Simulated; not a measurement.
## SiGe: the gap under strain, fitted and tested

Plane-wave DFT, r2SCAN, scalar-relativistic PAW potentials, cutoff 500 eV, no spin-orbit coupling; no spin polarisation. SiGe in space group P6_3mc, a structure that wasn't matched to a measured phase. Uniaxial strain along c; a, b and atoms relaxed (conventional cell); Kohn–Sham gaps sought over the whole zone.

| strain (%) | space group | gap (eV) |
| --- | --- | --- |
| -3.0 | P6_3mc | 0.477 |
| -2.0 | P6_3mc | 0.552 |
| -1.0 | P6_3mc | 0.608 |
| +0.0 | P6_3mc | 0.661 |
| +1.0 | P6_3mc | 0.645 |
| +2.0 | P6_3mc | ? |

Fit the given gaps and predict the missing one.

Next to zero the slopes are +53 meV per % on the compressed side and -16 on the stretched side. The slope drops near zero while the symmetry stays the same, the mark of two bands or valleys crossing at an edge, so only the side of the missing row is fitted, by a line: E_g = 0.661 -0.0160 ε eV (ε in %; scatter 0 meV). At +2.0 % this gives 0.629 eV; the run gave 0.595 eV, 34 meV away. The fit is rough: the gap bends more over this range than the fit allows.

Cost: about 18 core-minutes for the runs cited, on Intel Xeon Platinum 8259CL (Skylake/Cascade Lake) (shared hosts).